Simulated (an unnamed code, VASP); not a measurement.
Given: the input of a run of VASP 6.6.1 on TlCl.

File INCAR:

```
  ALGO = Normal
  EDIFF = 1E-7
  ENCUT = 520
  GGA = PE
  ISIF = 2
  ISMEAR = -1
  LASPH = True
  LCHARG = False
  LREAL = False
  LWAVE = False
  NBANDS = 17
  NELM = 60
  PREC = Accurate
  SIGMA = 0.05
```

KPOINTS

```
k-points
0
Gamma
  7 7 7
```

POSCAR

```
TlCl
1.0
    0.0000000000      3.2826952418      3.2826952418
    3.2826952418      0.0000000000      3.2826952418
    3.2826952418      3.2826952418      0.0000000000
Tl Cl
1 1
Direct
    0.0000000000      0.0000000000      0.0000000000
    0.5000000000      0.5000000000      0.5000000000
```

Potentials or basis: VASP PAW PBE potentials, release 64 (Tl_d, Cl).

Launch:

```sh
$ cat potpaw_PBE.64/Tl_d/POTCAR potpaw_PBE.64/Cl/POTCAR > POTCAR
$ mpirun -np 1 vasp_std > vasp.out
```

Q: Translate it to the unnamed code. Potentials there: unnamed-code PAW.

A: As run (the cutoff follows the program's own potentials):

The input input.yaml:

```yaml
crystal:
  lattice:
    - [0.0, 3.2826952418, 3.2826952418]
    - [3.2826952418, 0.0, 3.2826952418]
    - [3.2826952418, 3.2826952418, 0.0]
  atoms:
    - { symbol: Tl, position: [0.0, 0.0, 0.0] }
    - { symbol: Cl, position: [0.5, 0.5, 0.5] }
hamiltonian:
  xc: pbe
  pseudopotentials: { kind: paw }
kpoints:
  mp_grid: { grid: [7, 7, 7] }
scf:
  occupations: { method: fermi_dirac, width: 0.05 }
output:
  forces: true
  stress: true
  eigenvalues: true
```

Potentials or basis: unnamed-code PAW.

Launch:

```sh
$ dft run input.yaml --threads 2 --pin off --max-ram 5120MiB --backend cpu --events-out ev --progress --plain --runs-dir out
```

Both were run:

|  | VASP | unnamed code | unnamed code less VASP |
| --- | --- | --- | --- |
| gap on the k mesh at the Fermi level (eV) | 2.87 | 2.86 | -0.007 |
| least direct gap on the mesh (eV) | 2.87 | 2.86 | -0.007 |
| pressure (GPa) | -0.3 | -0.3 | +0.06 |

Caveats: spin-orbit coupling is left out, which as a rule narrows the gap of such compounds by several tenths of an eV; an odd mesh through Γ misses points on the zone boundary, where band edges often lie (VASP); odd divisions of the mesh miss points on the zone boundary, where band edges often lie, so the gap on the mesh can be too wide (unnamed code).

Cost of the runs:

|  | VASP | unnamed code |
| --- | --- | --- |
| wall time | not given | 0.83 s |
| run on | 1 core | 2 threads |
| processor | Intel Xeon 6975P-C (Granite Rapids) | Arm Neoverse V1 |
| launch command | `mpirun -np 1 vasp_std > vasp.out` | `dft run input.yaml --threads 2 --pin off --max-ram 5120MiB --backend cpu --events-out ev --progress --plain --runs-dir out` |

Each run was timed once on a shared host, so it is rough. A run may also have computed things that aren't shown. The unnamed code was a development build.
